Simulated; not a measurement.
Crystal: TiTe.

```xyz
4
Lattice="3.8420 0.0000 0.0000 -1.9210 3.3273 0.0000 0.0000 0.0000 6.4030" Properties=species:S:1:pos:R:3 pbc="T T T"
Te    1.9210    1.1091    4.8022
Te    0.0000    2.2182    1.6007
Ti    0.0000    0.0000    3.2015
Ti    0.0000    0.0000    0.0000
```

```yaml
Program: an electronic-structure code
Task: single point
Functional: PBE
Potentials_or_basis: built-in PAW
Cutoff: "420 eV (not typed: the program's choice for these potentials)"
k_mesh: 8 × 8 × 4
Occupations: fermi-dirac, width 0.05 eV
Spin: no spin polarisation
```

On this cell: pressure 7.9 GPa; largest force under 0.003 eV/Å; band gap on the k mesh none (metal or under the smearing width).

The same run follows on a disturbed copy (atoms moved at random, drawn with an rms of 0.05 Å):

```
Te Ti
1.0
     3.84200    0.00000    0.00000
    -1.92100    3.32727    0.00000
     0.00000    0.00000    6.40300
Te Ti
2 2
Direct
  0.67805 0.33332 0.75643
  0.33955 0.66616 0.24633
  0.00562 0.00333 0.49866
  0.98977 0.99807 0.00130
```

Q: What changes?

A: The energy (extrapolated to zero smearing) moves by +10.1 meV/atom; pressure 8.1 GPa; largest force 0.702 eV/Å; band gap on the k mesh none (metal or under the smearing width).

Forces on the atoms (eV/Å):
```
Te  -0.432  0.042 -0.552
Te  -0.250  0.010  0.424
Ti   0.056 -0.108  0.154
Ti   0.626  0.055 -0.027
```

Stress tensor (GPa, compression positive):
```
 6.23 -0.31  0.03
-0.31  6.20 -0.15
 0.03 -0.15 12.00
```

Run times: of two timed runs behind this (PBE single point; inputs of 4 atoms), the shorter took 2.2 s of wall time and the longer 20 s, on 2 threads of Arm Neoverse V1. Launch command: `dft run input.yaml --threads 2 --pin off --max-ram 5120MiB --backend cpu --events-out ev --progress --plain --runs-dir out`. The hosts were shared, so the times are rough. The program was a development build.
